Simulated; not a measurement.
# TlI (Pm-3m): the band gap by level of theory

All numbers come from an electronic-structure code. The values are computed, non-magnetic, and not measurements.

The cell is a 2-atom cell of TlI started from a crystallographic database; cell and atoms were relaxed with r2SCAN+rVV10. The symmetry is Pm-3m (No. 221, cubic); conventional cell a = 4.186 Å, 36.69 Å³ an atom. Tl is surrounded by 8 I at 3.63 Å; I is surrounded by 8 Tl at 3.63 Å.

```cif
data_structure
_symmetry_space_group_name_H-M 'P 1'
_symmetry_Int_Tables_number 1
_cell_length_a 4.1864
_cell_length_b 4.1864
_cell_length_c 4.1864
_cell_angle_alpha 90.000
_cell_angle_beta 90.000
_cell_angle_gamma 90.000
_cell_volume 73.37
loop_
_atom_site_label
_atom_site_type_symbol
_atom_site_fract_x
_atom_site_fract_y
_atom_site_fract_z
_atom_site_occupancy
Tl1 Tl 0.00000 0.00000 0.00000 1
I1 I 0.50000 0.50000 0.50000 1
```

Gaps on the r2SCAN+rVV10 cell, each the least over its mesh and the special points:

| level | k mesh | gap (eV) | kind | edges | least direct gap (eV) | rough cost |
| --- | --- | --- | --- | --- | --- | --- |
| LDA | 6×6×6 | 1.44 | indirect | Γ–R (0.34) → R | 1.80 | 2.6 core-seconds |
| PBE | 6×6×6 | 1.59 | indirect | Γ–R (0.33) → R | 1.95 | 4 core-seconds |
| PBE+SOC | 6×6×6 | 0.72 | indirect | X → R | 1.58 | 18 core-seconds |
| r2SCAN | 6×6×6 | 1.93 | indirect | Γ–R (0.34) → R | 2.40 | 6 core-seconds |
| r2SCANh | 4×4×4 | 2.38 | indirect | Γ–R (0.34) → R | 2.83 | 80 core-seconds |
| HSE06 | 4×4×4 | 2.21 | indirect | X → R | 2.57 | 70 core-seconds |
| HSE06+SOC | 4×4×4 | 1.26 | indirect | X → R | 2.20 | 5 core-minutes |
| DDH-PBE0 | 4×4×4 | 2.27 | indirect | Γ–R (0.34) → R | 2.64 | 90 core-seconds |
| PBE0 | 4×4×4 | 2.84 | indirect | X → R | 3.19 | 70 core-seconds |
| G0W0@PBE (219 empty bands, 120 eV, 4×4×4) | 4×4×4 | 2.38 | – | X → R (mesh) | – | 70 core-seconds |
| G0W0@PBE (543 empty bands, 220 eV, 4×4×4) | 4×4×4 | 2.52 | – | X → R (mesh) | – | 12 core-minutes |

PBE: smearing of 0.02 eV; the others have fixed occupations.
Wave cutoffs: 420 eV, 500 eV (r2SCAN, r2SCANh).
Points off the special ones are mesh points or PBE's searched band edges, reused at the other levels. Set aside, since their points miss a band edge that the other levels read or their mesh is too coarse: LC-ωPBE.
The G0W0 gap is PBE's gap over the path plus the quasiparticle shift read on the mesh. G0W0 values are finite-basis, finite-mesh values.
Costs come from shared machines and give only the order; PBE's includes the band path.

With HSE06 the valence top lies at X and the conduction bottom at R, 2.21 eV higher; the smallest vertical gap, at X, is 2.57 eV. Spin-orbit coupling changes the PBE gap by -0.87 eV, to 0.72 eV; at Γ the threefold valence level splits into a fourfold and a twofold level 1.05 eV apart, the fourfold one on top. Spin-orbit coupling changes the HSE06 gap by -0.95 eV, to 1.26 eV; at Γ the threefold valence level splits into a fourfold and a twofold level 1.13 eV apart, the fourfold one on top.

r2SCAN covers 55 % of the step from PBE to HSE06, while HSE06 needs about 11 times r2SCAN's cost (on a coarser mesh). For gaps to 0.1 eV, spin-orbit coupling (up to 0.95 eV here) has to be included. Among these functionals the gap stays indirect.

r2SCAN (ground state on 6×6×6): ε∞: 6.46 in all directions. Born charges, averaged over directions: Tl +2.21, I -2.21 e. PBE (ground state on 6×6×6): The clamped-ion dielectric constant comes out as 7.13 in all directions. Born charges, averaged over directions: Tl +2.24, I -2.24 e.

Only the levels marked +SOC include spin-orbit coupling.

The meshes of the hybrids are coarse, so their gaps aren't converged to the digits shown.

With a shallow d shell on the cation, G0W0 converges slowly in bands and cutoff, so these values are in doubt.
